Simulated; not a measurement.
## Calculated 39K nuclear quadrupole resonance for K5CuCO5

Cell: a computed structure from the Materials Project (it need not be an observed phase).

```cif
data_K5CuCO5
_symmetry_space_group_name_H-M 'Aem2'
_symmetry_Int_Tables_number 39
_cell_length_a 8.8654
_cell_length_b 10.9398
_cell_length_c 10.6539
_cell_angle_alpha 90.000
_cell_angle_beta 90.000
_cell_angle_gamma 90.000
loop_
_atom_site_label
_atom_site_type_symbol
_atom_site_symmetry_multiplicity
_atom_site_Wyckoff_symbol
_atom_site_fract_x
_atom_site_fract_y
_atom_site_fract_z
K1 K 4 c 0.7589 0.7500 0.7146
K2 K 8 d 0.7486 0.0348 0.5042
K4 K 4 c 0.7656 0.7500 0.3008
K9 K 4 b 0.5000 0.0000 0.2479
Cu Cu 4 a 0.0000 0.0000 0.2509
C C 4 c 0.4859 0.2500 0.5209
O15 O 8 d 0.7971 0.0137 0.2515
O19 O 4 c 0.4411 0.7500 0.6272
O20 O 8 d 0.4481 0.1466 0.4686
```

One atom of each set is listed; the run and its k-mesh use a cell of 24 atoms with edges of 8.87, 7.64, 7.64 Å.

Level of theory: DFT, r2SCAN, plane waves and PAW, scalar-relativistic, 500 eV cutoff, Γ-centred 3×3×3 k-points, Fermi–Dirac smearing 0.02 eV.

39K: I = 3/2, Q = 60.30 mb (year-2017 value). Static lattice, zero field.

(1) Predict the zero-field 39K lines of each site.

(2) And for 41K (I = 3/2, Q = 73.40 mb) on K1?

## Answers

(1) For I = 3/2 there is one line, ν = (|C_Q|/2)(1 + η²/3)^½.

| site | atoms | V_zz (10²¹ V/m²) | C_Q (MHz) | η | line frequencies (MHz) |
| --- | --- | --- | --- | --- | --- |
| K1 | 2 | -7.11 | -10.4 | 0.47 | 5.37 |
| K2 | 4 | -4.45 | -6.48 | 0.49 | 3.37 |
| K4 | 2 | -2.62 | -3.82 | 0.70 | 2.06 |
| K9 | 2 | -4.21 | -6.14 | 0.10 | 3.08 |

(2) C_Q scales with Q to -12.6 MHz, with lines at 6.54 MHz.

The largest force is 0.8 eV/Å, so the atoms aren't at the calculated equilibrium and relaxing them would move these values.

Time and hardware: the run behind this (24 atoms in its input) needed 1.7 min of wall time on one thread of Intel Xeon 6975P-C (Granite Rapids). Command: `dft run input.yaml --threads 1 --pin off --max-ram 2560MiB --backend cpu --events-out ev --progress --plain --runs-dir out`. The host was shared, and the program was a development build.
